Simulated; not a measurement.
Runs of the program on CuO. The typed cell holds 8 atoms: a = 2.900 Å, b = 5.129 Å, c = 5.643 Å, α = 93.94°, β = 101.64°, γ = 97.69°.

```tsv
task	level	U	cell	cutoff (eV)	points for each segment of the path	hubbard projectors	double counting	gap on the mesh (eV)	pressure (GPa)	largest force (eV/Å)
band structure	r2SCAN+U	Cu d U = 4.5 eV	as given	500	10	ortho-atomic (the default)	fll (the default)	none	(b)	2.66
relaxation of cell and atoms	PBE+U	Cu d U = 4.5 eV	relaxed	420	-	ortho-atomic (the default)	fll (the default)	none	0.0	-
single point	PBE	-	as given	500	-	-	-	none	8.9	2.63
band structure	LDA	-	as given	420	10	-	-	none	(a)	2.32
```

Alike in all rows: potentials or basis built-in PAW; no spin polarisation; k mesh 9 × 5 × 5; smearing fermi-dirac 0.05 eV.

Fill in the values left out.

(a) -6.5; (b) 3.9.

Caveats: the run has no spin polarisation; forces of over 1 eV/Å show positions far from the minimum, so gaps and moduli don't describe the material at rest (some runs); U without spin polarisation on a metal has little footing (some runs); the PAW data sets come from PBE, with cores solved anew for the run's functional, which leaves a small shift of forces and pressure (some runs); semilocal functionals often make such compounds metallic where correlation or magnetic order opens a gap, which also shifts bond lengths (some runs); the plane-wave basis is chosen anew once the cell has moved, so the energies of steps on either side of that aren't comparable (some runs).

A gap of «none» marks a metal or a gap under the smearing width.

Wall times with 8 atoms in the input: PBE single point, 23 s; LDA band structure, 32 s; r2SCAN+U band structure, 77 s; PBE+U cell relaxation, 8.3 min. They ran on 4 threads of Arm Neoverse V2. Launch command: `dft run input.yaml --threads 4 --pin off --max-ram 11264MiB --backend cpu --events-out ev --progress --plain --runs-dir out`. This isn't a like-for-like benchmark. The hosts were shared, and the program was a development build.
